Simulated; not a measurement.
**TaCuN2 (R-3m): equation of state**

One table from this session's results is given with a row withheld; the runs are named, their logs left out.

Program: an electronic-structure code. Level of theory: DFT PBE, scalar-relativistic, plane waves, PAW. These are calculated values, not measurements.

Spin polarisation is switched off on purpose; where the compound carries moments, volume, stiffness and gap are then not the real material's.

## The starting structure

The structure is trigonal, space group R-3m (No. 166). Conventional cell: a = 3.154 Å, b = 3.154 Å, c = 17.526 Å, α = 90.00°, β = 90.00°, γ = 120.00°. Ta (site symmetry -3m) is surrounded by 6 N at 2.11 Å. Cu (site symmetry -3m) is surrounded by 2 N at 1.86 Å. N (site symmetry 3m) is surrounded by 1 Cu at 1.86 Å and 3 Ta at 2.11 Å.

Structure file:

```cif
data_structure
_symmetry_space_group_name_H-M 'R-3m:H'
_symmetry_Int_Tables_number 166
_cell_length_a 3.1540
_cell_length_b 3.1540
_cell_length_c 17.5261
_cell_angle_alpha 90.000
_cell_angle_beta 90.000
_cell_angle_gamma 120.000
_cell_volume 150.99
loop_
_atom_site_label
_atom_site_type_symbol
_atom_site_symmetry_multiplicity
_atom_site_Wyckoff_symbol
_atom_site_fract_x
_atom_site_fract_y
_atom_site_fract_z
_atom_site_occupancy
Ta1 Ta 3 b 0.66667 0.33333 0.83333 1
Cu1 Cu 3 a 0.00000 0.00000 0.00000 1
N1 N 6 c 0.33333 0.66667 0.77269 1
```

This cell comes from an earlier session at PBE: 12.582 Å³/atom at 0.00 GPa, on a 12×12×12 mesh.

Volume factors to run: 0.980, 1.020, 0.960, 1.040.

The first run:

input.yaml reads:

```yaml
crystal:
  lattice:
    - [1.5664277077, 0.9043774587, 5.8028306768]
    - [-1.5664277077, 0.9043774587, 5.8028306768]
    - [0.0, -1.8087549173, 5.8028306768]
  atoms:
    - { symbol: Ta, position: [0.5, 0.5, 0.5] }
    - { symbol: Cu, position: [0.0, 0.0, 0.0] }
    - { symbol: "N", position: [0.1060279768, 0.1060279768, 0.1060279768] }
    - { symbol: "N", position: [0.8939720232, 0.8939720232, 0.8939720232] }
basis:
  ecutwfc: 420
  ecutrho_ratio: 4
kpoints:
  mp_grid: { grid: [12, 12, 12] }
hamiltonian:
  xc: pbe
scf:
  occupations: { method: gaussian, width: 0.05 }
output:
  forces: true
  stress: true
  eigenvalues: true
relax:
  f_tol: 0.01
  max_steps: 40
  cell: { stress_tol: 0.1, fix: [volume] }
```

The run is started by

```
$ dft run input.yaml --threads 1 --pin off --max-ram 2560MiB --backend cpu --events-out ev --progress --plain --runs-dir out
```

Among the steps run: Scaling the volume by 0.980; Scaling the volume by 1.020; Volume × 0.960; Volume × 1.040.

One table of the session follows, with a row left open; its other results are not shown here.

It belongs to the step «Energy and pressure against volume». 

```
volume (Å³/atom)  energy (meV/atom)  pressure (GPa)  gap (eV)
          12.079              13.53            8.91      0.41
          12.331               3.27            4.23      0.46
          12.582               0.00            0.00      0.50
          12.834                  ?               ?         ?
          13.086              11.78           -7.25      0.58
```

**Question.** Estimate the row for volume (Å³/atom) = 12.834.

Worked estimate for «energy (meV/atom)». A straight line through the neighbours (12.582, 0.00) and (13.086, 11.78) gives 0.00 + (11.78 − 0.00) × (12.834 − 12.582) / (13.086 − 12.582) = 5.89; a parabola fitted to 3 rows on both sides gives 2.83.

**Answer.** energy (meV/atom): 3.04; pressure (GPa): -3.82; gap (eV): 0.54. In «energy (meV/atom)» the line misses by +2.85 and the parabola by -0.21.

Timing: 5 of the runs behind this (inputs of 4 atoms) took 1.8 to 2.6 min of wall time each (median 2.1 min), on one thread of Arm Neoverse N1. The hosts were shared, so the times are rough. The program was a development build.
